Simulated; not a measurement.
Density of states of ZrGa$_{3}$ (I4/mmm, a = 3.917 Å, b = 3.917 Å, c = 9.180 Å, α = 90.00°, β = 90.00°, γ = 90.00°), in states per eV and primitive cell, averaged over bins of 0.3 eV. The calculation used DFT PBE, scalar-relativistic, plane waves, PAW.

Settings: cutoff 420 eV, Γ-centred mesh 14×14×14 on the computed 4-atom cell, Gaussian smearing of 0.10 eV; no spin polarisation.

The cell is relaxed at this level. The states (both spins) are summed by tetrahedra on a 21×21×21 mesh at the self-consistent density. Energies are bin centres; the table starts no lower than −8 eV and ends at 6 eV, or lower where the solved bands end.

It is a metal at this level.

```tsv
E − E_F (eV)	total	Zr 4d	Ga 4p	Ga 4s	Zr 5s
-7.90	0.82	0.04	0.32	0.39	0.03
-7.60	0.87	0.06	0.34	0.42	0.03
-7.30	0.92	0.08	0.36	0.42	0.03
-7.00	1.20	0.13	0.46	0.54	0.03
-6.70	1.19	0.16	0.44	0.53	0.02
-6.40	0.89	0.12	0.34	0.40	0.01
-6.10	0.82	0.13	0.30	0.37	0.01
-5.80	0.80	0.13	0.28	0.36	0.01
-5.50	1.03	0.15	0.34	0.48	0.03
-5.20	1.51	0.21	0.47	0.74	0.04
-4.90	1.39	0.23	0.42	0.67	0.04
-4.60	1.24	0.22	0.36	0.61	0.03
-4.30	1.13	0.21	0.30	0.57	0.02
-4.00	1.01	0.18	0.26	0.54	0.01
-3.70	0.45	0.09	0.20	0.15	0.01
-3.40	0.80	0.14	0.47	0.14	0.03
-3.10	1.26	0.25	0.75	0.17	0.05
-2.80	1.83	0.43	1.08	0.21	0.06
-2.50	1.47	0.37	0.82	0.20	0.04
-2.20	1.68	0.39	1.01	0.20	0.03
-1.90	1.93	0.50	1.16	0.19	0.02
-1.60	2.84	0.90	1.65	0.19	0.02
-1.30	3.60	1.51	1.84	0.17	0.02
-1.00	2.96	1.24	1.52	0.13	0.01
-0.70	2.44	1.21	1.07	0.10	0.01
-0.40	2.11	1.20	0.78	0.07	0.01
-0.10	1.28	0.73	0.46	0.05	0.01
0.20	1.00	0.59	0.34	0.05	0.00
0.50	0.87	0.54	0.26	0.05	0.00
0.80	0.78	0.53	0.20	0.04	0.00
1.10	1.27	0.67	0.36	0.19	0.01
1.40	2.70	1.07	0.91	0.56	0.06
1.70	1.80	0.71	0.63	0.34	0.04
2.00	2.28	1.04	0.77	0.35	0.03
2.30	3.02	1.36	1.01	0.49	0.04
2.60	3.87	2.00	1.08	0.57	0.08
2.90	3.54	2.13	0.80	0.41	0.09
3.20	2.41	1.18	0.67	0.36	0.07
3.50	2.18	0.90	0.69	0.38	0.09
3.80	2.89	1.21	0.94	0.50	0.10
4.10	2.18	0.87	0.67	0.39	0.11
4.40	1.89	0.65	0.68	0.31	0.10
4.70	2.15	0.64	0.90	0.29	0.14
5.00	2.58	0.66	1.19	0.35	0.14
5.30	2.51	0.62	1.18	0.29	0.13
5.60	2.66	0.58	1.34	0.28	0.12
```

The columns after the total are the main Löwdin projections on the occupied valence shells of the potentials; 1 other is left out. The rest of the total lies in those, in shells that are empty in the free atom, which aren't projected, and between the atoms.

Cost: 1 run of about 1.8 core-minutes, on Arm Neoverse V2 (shared hosts).